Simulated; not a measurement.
# ScCuO$_{2}$: reading a single point

```
CELL_PARAMETERS angstrom
3.28258 0.00000 0.00000
-1.64129 2.84280 0.00000
0.00000 0.00000 11.52924
ATOMIC_POSITIONS crystal
Sc 0.00000 0.00000 0.00000
Sc 0.00000 0.00000 0.50000
O 0.33330 0.66670 0.08940
O 0.66660 0.33330 0.58940
O 0.33330 0.66670 0.41060
O 0.66670 0.33340 0.91060
Cu 0.33330 0.66670 0.25000
Cu 0.66660 0.33330 0.75000
```

Level: r2SCAN, with U_eff = 5.45 eV on Cu d (all-electron-ortho-atomic projectors), no spin polarisation; 500 eV; 9×9×3 Γ-centred mesh; fermi-dirac occupations (width 0.1 eV); the program, fixed geometry.

Problem. What is the character of the valence top and the conduction bottom?

Solution. Within 0.7 eV of the edges, the states project mainly on Cu d (51 %), O p (33 %) and Cu s (12 %) below the gap and on Sc d (51 %) and Cu s (17 %) above it.

Problem. Which element gives electrons and which takes them?

Solution. Bader charges in e: Sc +2.12, Cu +0.56, O -1.34. In the mean Sc gives up most and O takes most.

Problem. What do density and ELF say about some of the short contacts?

Solution. O–Cu at 1.85 Å: least valence density 0.80 e/Å³ and ELF 0.21 there. Sc–O at 2.16 Å: least valence density 0.44 e/Å³ and ELF 0.14 there. These are pseudo-fields; inside the PAW spheres they differ from the all-electron ones.

Problem. Is there a gap, and of what kind?

Solution. The gap is 3.41 eV, indirect (the least direct gap found is 3.54 eV).

Problem. Where is the largest force?

Solution. The largest is on O5 (and as large on other atoms): 0.52 eV/Å, components (0.00, 0.00, 0.52). It makes 180° with the line to a nearest neighbour, Cu7 at 1.85 Å, pointing away from it.

Problem. Is the cell too large or too small?

Solution. The pressure is -6.2 GPa (compression positive), so with the atoms held at these fractions the cell would first shrink. The principal stresses -7.4, -7.4, -3.9 GPa differ, so its shape would change too.

Origin: a database entry at a rescaled volume.

Run time: the run behind this (8 atoms in its input) needed 99 s (wall time) on one thread (processor not recorded). The program was a development build.
